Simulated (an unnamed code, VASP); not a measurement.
# ThSeO: VASP beside the unnamed code, part 2 of 3

One calculation is typed for both programs; each brings its own data sets. How far apart do they land? The cell is taken from a series of runs on this material, whose earlier steps may have relaxed, scaled, displaced or heated it; both programs get it as it stands.

VASP 6.6.1 and the unnamed code.

So far: The structure; the unnamed code: zone-centre phonons, LDA.

## Step 3: VASP: zone-centre phonons, LDA

Level of this step: LDA; plane waves and PAW (Th, Se, O) (VASP).

The same cell, functional (in two slightly different forms), mesh and smearing now go to VASP, with its own data sets.

Lines of VASP's logs that name or quote its potential files are left out.

The input, INCAR:

```
SYSTEM = ThSeO
PREC = Accurate
ENCUT = 600
EDIFF = 1E-08
NELM = 200
ISMEAR = -1
SIGMA = 0.026
LREAL = .FALSE.
ALGO = Normal
GGA = PW92
NELECT = 47.94
NBANDS = 29
LASPH = .TRUE.
LORBIT = 11
LWAVE = .FALSE.
LCHARG = .FALSE.
ISIF = 2
IBRION = 8
GGA_COMPAT = .FALSE.
LMAXMIX = 6
KPAR = 2
```

The input, POSCAR:

```
ThSeO
1.0
    4.0380000000      0.0000000000      0.0000000000
    0.0000000000      4.0380000000      0.0000000000
    0.0000000000      0.0000000000      7.0300000000
Th Se O
2 2 2
Direct
    0.0000000000      0.5000000000      0.1853393602
    0.5000000000      0.0000000000      0.8146606398
    0.0000000000      0.5000000000      0.6384934243
    0.5000000000      0.0000000000      0.3615065757
    0.0000000000      0.0000000000      0.0000000000
    0.5000000000      0.5000000000      0.0000000000
```

The input, KPOINTS:

```
Automatic mesh
0
Gamma
8 8 6
0 0 0
```

Potentials, in the order of the species: Th, Se and O (LDA family, release 64).

Command:

```sh
$ mpirun -np 2 vasp_std
```

What it wrote:

```text
[banner, memory and clock lines left out]
running    2 mpi-ranks, on    1 nodes
 distrk:  each k-point on    1 cores,    2 groups
 distr:  one band on    1 cores,    1 groups

 POSCAR found type information on POSCAR ThSeO
 POSCAR found :  3 types and       6 ions
|                                                                             |
|               ----> ADVICE to this user running VASP <----                  |
|                                                                             |
|     You enforced a specific xc type in the INCAR file but a different       |
|     [... a line on the potential file left out ...]
|     I HOPE YOU KNOW WHAT YOU ARE DOING!                                     |
|                                                                             |

 LDA part: xc-table for (Slater(with rela. corr.)+PW92), standard interpolation
 POSCAR, INCAR and KPOINTS ok, starting setup
 FFT: planning ... GRIDC
 FFT: planning ... GRID_SOFT
 FFT: planning ... GRID
 WAVECAR not read
 entering main loop
       N       E                     dE             d eps       ncg     rms          rms(c)
DAV:   1     0.546076864050E+03    0.54608E+03   -0.22088E+04  3480   0.170E+03
DAV:   2     0.183426584009E+02   -0.52773E+03   -0.51925E+03  4928   0.390E+02
DAV:   3    -0.587564464458E+02   -0.77099E+02   -0.76413E+02  5454   0.149E+02
DAV:   4    -0.615465668903E+02   -0.27901E+01   -0.27827E+01  4880   0.295E+01
DAV:   5    -0.616697712913E+02   -0.12320E+00   -0.12311E+00  5870   0.552E+00BRMIX: very serious problems
 the old and the new charge density differ
 old charge density:    48.00000 new   47.94000
BRMIX: very serious problems
 the old and the new charge density differ
 old charge density:    48.00000 new   47.94000
    0.491E+01
DAV:   6    -0.545142913138E+02    0.71555E+01   -0.43458E+01  3998   0.356E+01    0.413E+01
DAV:   7    -0.545572225373E+02   -0.42931E-01   -0.67721E+00  4456   0.171E+01    0.283E+01
DAV:   8    -0.548218083292E+02   -0.26459E+00   -0.30593E+00  4120   0.949E+00    0.113E+01
DAV:   9    -0.545802447128E+02    0.24156E+00   -0.26782E+00  4075   0.872E+00    0.271E+00
DAV:  10    -0.545764061691E+02    0.38385E-02   -0.18321E-01  4312   0.287E+00    0.174E+00
DAV:  11    -0.545699505496E+02    0.64556E-02   -0.39206E-02  5160   0.107E+00    0.761E-01
DAV:  12    -0.545692126502E+02    0.73790E-03   -0.13034E-02  4560   0.635E-01    0.563E-01
DAV:  13    -0.545695493758E+02   -0.33673E-03   -0.35961E-03  5035   0.307E-01    0.455E-01
DAV:  14    -0.545691088085E+02    0.44057E-03   -0.19103E-03  4558   0.249E-01    0.201E-01
DAV:  15    -0.545691219306E+02   -0.13122E-04   -0.14796E-04  4248   0.720E-02    0.606E-02
DAV:  16    -0.545691027634E+02    0.19167E-04   -0.52793E-05  5366   0.371E-02    0.788E-02
DAV:  17    -0.545690998498E+02    0.29135E-05   -0.15439E-05  4752   0.207E-02    0.353E-02
DAV:  18    -0.545690981835E+02    0.16663E-05   -0.79380E-06  5400   0.144E-02    0.916E-03
DAV:  19    -0.545690981947E+02   -0.11281E-07   -0.98623E-07  4960   0.497E-03    0.770E-03
DAV:  20    -0.545690981717E+02    0.23067E-07   -0.21020E-07  4395   0.235E-03    0.272E-03
DAV:  21    -0.545690981731E+02   -0.14384E-08   -0.20678E-08  3248   0.902E-04
   1 F= -.54569098E+02 E0= -.54568251E+02  d E =-.169490E-02
 Linear response reoptimize wavefunctions to high precision
DAV:   1    -0.545690981737E+02   -0.53842E-09   -0.75001E-09  3694   0.406E-04
DAV:   2    -0.545690981736E+02    0.58208E-10   -0.61346E-10  2640   0.149E-04
 Linear response DOF=           6
 Linear response progress:
  Degree of freedom:   1/  6
       N       E                     dE             d eps       ncg     rms          rms(c)
RMM:   1    -0.284143061567E+00   -0.28414E+00    0.39157E-01 16228   0.329E+00
RMM:   2    -0.287277642658E+00   -0.31346E-02   -0.45219E-02 15109   0.880E-01    0.450E-01
RMM:   3    -0.288846761539E+00   -0.15691E-02   -0.10128E-02 17663   0.358E-01    0.300E-01
RMM:   4    -0.289296006068E+00   -0.44924E-03   -0.12100E-03 17322   0.156E-01    0.125E-01
RMM:   5    -0.289738370443E+00   -0.44236E-03   -0.31920E-04 18397   0.660E-02    0.275E-02
RMM:   6    -0.289841239318E+00   -0.10287E-03   -0.59239E-05 19341   0.259E-02    0.106E-02
RMM:   7    -0.289854039102E+00   -0.12800E-04   -0.10874E-05 19678   0.116E-02    0.755E-03
RMM:   8    -0.289861414435E+00   -0.73753E-05   -0.34453E-06 19892   0.646E-03    0.115E-03
RMM:   9    -0.289862450267E+00   -0.10358E-05   -0.12688E-06 19858   0.365E-03    0.829E-04
RMM:  10    -0.289862210619E+00    0.23965E-06   -0.64626E-07 19941   0.250E-03    0.937E-04
RMM:  11    -0.289862258870E+00   -0.48252E-07   -0.38851E-07 19656   0.193E-03    0.107E-03
RMM:  12    -0.289862107356E+00    0.15151E-06   -0.43214E-07 19222   0.160E-03    0.179E-03
[...]
RMM:   3    -0.864767642893E-01   -0.48116E-03   -0.17232E-03 15747   0.896E-02    0.144E-01
RMM:   4    -0.871045286804E-01   -0.62776E-03   -0.45306E-04 14101   0.764E-02    0.227E-02
RMM:   5    -0.869507195279E-01    0.15381E-03   -0.98534E-05 15595   0.285E-02    0.128E-02
RMM:   6    -0.869382250469E-01    0.12494E-04   -0.34756E-05 17364   0.137E-02    0.601E-03
RMM:   7    -0.869531987758E-01   -0.14974E-04   -0.38530E-06 18345   0.619E-03    0.403E-03
[...]
N       E                     dE             d eps       ncg     rms          rms(c)
RMM:   1    -0.100954796074E+00   -0.10095E+00    0.27615E-02  7876   0.958E-01
RMM:   2    -0.989757952678E-01    0.19790E-02   -0.10590E-02  6259   0.292E-01    0.247E-01
RMM:   3    -0.993591265822E-01   -0.38333E-03   -0.21388E-03  6639   0.986E-02    0.163E-01
RMM:   4    -0.998149387666E-01   -0.45581E-03   -0.97756E-04  6527   0.989E-02    0.604E-02
RMM:   5    -0.996186425288E-01    0.19630E-03   -0.11669E-04  6383   0.410E-02    0.211E-02
RMM:   6    -0.996532784253E-01   -0.34636E-04   -0.50344E-05  7377   0.177E-02    0.159E-02
RMM:   7    -0.996742434842E-01   -0.20965E-04   -0.25225E-05  7443   0.111E-02    0.701E-03
RMM:   8    -0.996677637918E-01    0.64797E-05   -0.85495E-06  7798   0.607E-03    0.261E-03
RMM:   9    -0.996720373405E-01   -0.42735E-05   -0.28765E-05  8683   0.298E-03    0.296E-03
RMM:  10    -0.996688006895E-01    0.32367E-05    0.20659E-06  8393   0.195E-03    0.669E-04
RMM:  11    -0.996704617178E-01   -0.16610E-05   -0.10245E-05  8597   0.121E-03    0.105E-03
RMM:  12    -0.996696500011E-01    0.81172E-06    0.73795E-07  8841   0.827E-04    0.192E-04
RMM:  13    -0.996696888864E-01   -0.38885E-07   -0.49367E-06  9009   0.585E-04    0.265E-04
RMM:  14    -0.996696426534E-01    0.46233E-07   -0.16431E-06  8842   0.467E-04    0.514E-05
RMM:  15    -0.996695690207E-01    0.73633E-07   -0.20638E-06  8687   0.411E-04    0.866E-05
RMM:  16    -0.996695650677E-01    0.39530E-08   -0.12227E-06  8801   0.377E-04    0.279E-05
RMM:  17    -0.996695611608E-01    0.39069E-08   -0.10338E-06  8508   0.362E-04    0.405E-05
RMM:  18    -0.996695345662E-01    0.26595E-07   -0.69894E-07  8467   0.354E-04    0.439E-05
RMM:  19    -0.996695472901E-01   -0.12724E-07   -0.59338E-07  8575   0.348E-04    0.367E-05
RMM:  20    -0.996695384593E-01    0.88308E-08   -0.53862E-07  8807   0.344E-04    0.175E-05
RMM:  21    -0.996695218867E-01    0.16573E-07   -0.38012E-07  8589   0.341E-04    0.220E-05
RMM:  22    -0.996695105630E-01    0.11324E-07   -0.27287E-07  8657   0.340E-04    0.194E-05
RMM:  23    -0.996695048996E-01    0.56635E-08   -0.19438E-07  8442   0.340E-04    0.204E-05
 first order change of Fermi-energy  -0.15687E+00
 force on displaced ion       3 direction 3 :   0.000   0.000  -5.967
 Linear response progress:
  Degree of freedom:   5/  6
       N       E                     dE             d eps       ncg     rms          rms(c)
RMM:   1    -0.374432028431E+00   -0.37443E+00    0.24490E-01 16391   0.304E+00
RMM:   2    -0.361031951834E+00    0.13400E-01   -0.24719E-02 13236   0.662E-01    0.550E-01
RMM:   3    -0.362777699053E+00   -0.17457E-02   -0.55925E-03 14555   0.235E-01    0.333E-01
RMM:   4    -0.364567037960E+00   -0.17893E-02   -0.13097E-03 13926   0.170E-01    0.313E-02
RMM:   5    -0.364445403922E+00    0.12163E-03   -0.41751E-04 16803   0.557E-02    0.207E-02
RMM:   6    -0.364373093774E+00    0.72310E-04   -0.74047E-05 18168   0.242E-02    0.169E-02
RMM:   7    -0.364420470687E+00   -0.47377E-04   -0.15494E-05 19009   0.116E-02    0.117E-02
RMM:   8    -0.364384945881E+00    0.35525E-04   -0.53364E-06 17652   0.825E-03    0.391E-03
RMM:   9    -0.364380523773E+00    0.44221E-05   -0.62680E-06 19771   0.425E-03    0.106E-03
RMM:  10    -0.364380263089E+00    0.26068E-06   -0.43306E-06 19750   0.217E-03    0.773E-04
RMM:  11    -0.364380040833E+00    0.22226E-06   -0.18633E-06 19513   0.137E-03    0.134E-04
RMM:  12    -0.364379877444E+00    0.16339E-06   -0.83579E-07 19770   0.101E-03    0.172E-04
RMM:  13    -0.364379841747E+00    0.35697E-07   -0.74115E-07 19046   0.834E-04    0.178E-04
RMM:  14    -0.364379806282E+00    0.35465E-07   -0.23926E-07 18993   0.750E-04    0.875E-05
RMM:  15    -0.364379846235E+00   -0.39953E-07   -0.21758E-07 18757   0.711E-04    0.272E-05
RMM:  16    -0.364379864883E+00   -0.18648E-07   -0.67255E-08 18741   0.686E-04    0.372E-05
RMM:  17    -0.364379875885E+00   -0.11002E-07   -0.11063E-07 18506   0.674E-04    0.580E-06
RMM:  18    -0.364379884921E+00   -0.90358E-08   -0.14676E-07 18484   0.666E-04    0.320E-06
RMM:  19    -0.364379884999E+00   -0.77444E-10   -0.98632E-08 18277   0.660E-04    0.110E-05
 first order change of Fermi-energy   0.22668E-04
 force on displaced ion       5 direction 1 :  -7.087   0.000  -0.001
 Linear response progress:
  Degree of freedom:   6/  6
       N       E                     dE             d eps       ncg     rms          rms(c)
RMM:   1    -0.381426018047E+00   -0.38143E+00    0.24888E-01 12671   0.302E+00
RMM:   2    -0.368277831688E+00    0.13148E-01   -0.22667E-02 10049   0.649E-01    0.658E-01
RMM:   3    -0.369659781678E+00   -0.13819E-02   -0.50109E-03 10673   0.238E-01    0.345E-01
RMM:   4    -0.370995563699E+00   -0.13358E-02   -0.16571E-03 11033   0.157E-01    0.802E-02
RMM:   5    -0.371074830637E+00   -0.79267E-04   -0.37209E-04 12017   0.579E-02    0.518E-02
RMM:   6    -0.371183267802E+00   -0.10844E-03   -0.94976E-05 13917   0.218E-02    0.144E-02
RMM:   7    -0.371128968637E+00    0.54299E-04   -0.49564E-05 13877   0.117E-02    0.119E-02
RMM:   8    -0.371124267181E+00    0.47015E-05   -0.43955E-05 14621   0.722E-03    0.250E-03
RMM:   9    -0.371124949361E+00   -0.68218E-06   -0.30271E-05 14880   0.452E-03    0.429E-03
RMM:  10    -0.371127059328E+00   -0.21100E-05   -0.22699E-05 15373   0.262E-03    0.643E-04
RMM:  11    -0.371126759210E+00    0.30012E-06   -0.12612E-05 15549   0.165E-03    0.156E-03
RMM:  12    -0.371126815349E+00   -0.56138E-07   -0.83544E-06 15323   0.119E-03    0.179E-04
RMM:  13    -0.371126497219E+00    0.31813E-06   -0.51442E-06 15620   0.909E-04    0.443E-04
RMM:  14    -0.371126320346E+00    0.17687E-06   -0.25753E-06 14899   0.775E-04    0.670E-05
RMM:  15    -0.371126169244E+00    0.15110E-06   -0.16631E-06 15046   0.697E-04    0.169E-04
RMM:  16    -0.371126125593E+00    0.43652E-07   -0.91556E-07 14684   0.664E-04    0.229E-05
RMM:  17    -0.371126085610E+00    0.39983E-07   -0.64711E-07 14805   0.642E-04    0.730E-05
RMM:  18    -0.371126062172E+00    0.23437E-07   -0.39462E-07 14680   0.629E-04    0.276E-05
RMM:  19    -0.371126050046E+00    0.12126E-07   -0.29522E-07 14721   0.622E-04    0.304E-05
RMM:  20    -0.371126035457E+00    0.14589E-07   -0.55833E-08 14550   0.618E-04    0.274E-05
RMM:  21    -0.371126028154E+00    0.73026E-08    0.26608E-08 14624   0.614E-04    0.272E-05
 first order change of Fermi-energy  -0.16394E-04
 force on displaced ion       5 direction 3 :   0.000   0.000  -8.488
 Linear response finished
```

(Part 2 of 3 ends here.)

[Lines on the potential files, build, host, timing and source positions are cut from VASP's logs without a mark.]

[Logs are printed without paths, hosts, clocks, repeated set-up lines and the standing remarks that a program may print on its own settings, such as how far it seeks lower states.]

[Hosts, paths, dates, database ids (printed as entryN), source tags and the programs' standing remarks are cut or masked in the printed files.]

[VASP runs that did not converge can be left out without a line of their own.]
